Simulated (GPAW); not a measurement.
SiGe: relaxation of cell and atoms with PBEsol

The system is SiGe.

```
CELL_PARAMETERS angstrom
3.90445 0.00000 0.00000
-1.95223 3.38135 0.00000
0.00000 0.00000 6.45078
ATOMIC_POSITIONS crystal
Ge 0.33333 0.66667 0.00039
Ge 0.66667 0.33333 0.50039
Si 0.33333 0.66667 0.37461
Si 0.66667 0.33333 0.87461
```

The cell comes from a database or a generator and needn't be the stable form of this composition.

- Program: GPAW 26.7.0
- Task: relaxation of cell and atoms
- Functional: PBEsol
- Potentials or basis: PAW data sets generated in the run's folder for this functional
- Cutoff: 600 eV
- Basis: pw
- k mesh: 7 × 7 × 4
- Occupations: fermi-dirac, width 0.05 eV
- Spin: no spin polarisation
- Target pressure: 30 GPa
- Maxiter: 150
- Optimizer: BFGS
- Fmax: 0.02 eV/Å
- Max steps: 60
- Target pressure: 30 GPa
- Convergence: density=1e-05 forces=0.0001

- Relaxed volume: 17.10 Å³/atom
- Relaxed cell: a = 3.623 Å, b = 3.623 Å, c = 6.017 Å, α = 90.00°, β = 90.00°, γ = 120.00°
- Space group after relaxing (to 0.05 Å): P6_3mc (No. 186)
- Energy change on relaxing (the enthalpy is what falls): +330.4 meV/atom
- Ionic steps: 9
- Pressure after relaxing: 30.0 GPa
- Largest force after relaxing: 0.007 eV/Å
- Band gap on the k mesh: none (metal or under the smearing width)

Forces in eV/Å, atoms in the order of the input:
```
Ge   0.000  0.000 -0.007
Ge   0.000  0.000 -0.007
Si   0.000  0.000  0.007
Si   0.000  0.000  0.007
```

The path:
| step | energy change (eV) | largest force (eV/Å) | pressure (GPa) | volume (Å³) |
| --- | --- | --- | --- | --- |
| 1 | 0.0000 | 0.0136 | 0.38 | 85.17 |
| 2 | 0.0499 | 0.0263 | 4.27 | 81.65 |
| 3 | 0.9920 | 0.0605 | 24.79 | 70.33 |
| 4 | 1.3703 | 0.0395 | 30.78 | 68.14 |
| 5 | 1.3193 | 0.0282 | 29.99 | 68.41 |
| 6 | 1.3166 | 0.0200 | 29.95 | 68.43 |
| 7 | 1.3121 | 0.0283 | 29.86 | 68.45 |
| 8 | 1.3164 | 0.0255 | 29.92 | 68.42 |
| 9 | 1.3215 | 0.0069 | 30.00 | 68.40 |

Final structure:
```
CELL_PARAMETERS angstrom
3.62286 0.00000 0.00000
-1.81143 3.13748 0.00000
0.00000 0.00000 6.01723
ATOMIC_POSITIONS crystal
Ge 0.33333 0.66667 0.00163
Ge 0.66667 0.33333 0.50163
Si 0.33333 0.66667 0.37337
Si 0.66667 0.33333 0.87337
```

Levels at points of the mesh, in eV from the Fermi level:
| k point | band 4 | band 5 | band 6 | band 7 | band 8 | band 9 | band 10 | band 11 | band 12 | band 13 |
| --- | --- | --- | --- | --- | --- | --- | --- | --- | --- | --- |
| (0.00, 0.00, 0.00) | -1.90 | -1.90 | -0.49 | 0.10 | 0.10 | 1.17 | 1.95 | 1.95 | 2.35 | 4.48 |
| (0.00, 0.00, 0.50) | -5.24 | -1.14 | -1.14 | -1.14 | -1.14 | 2.00 | 2.00 | 3.13 | 3.13 | 3.13 |

It took 2.3 min on 1 thread of Arm Neoverse V2 (shared host), peak memory 0.3 GiB.

Caveat: the real-space grid changes only in steps as the cell moves; the volume moved by over 15 % at a fixed basis, so the end points are rough.
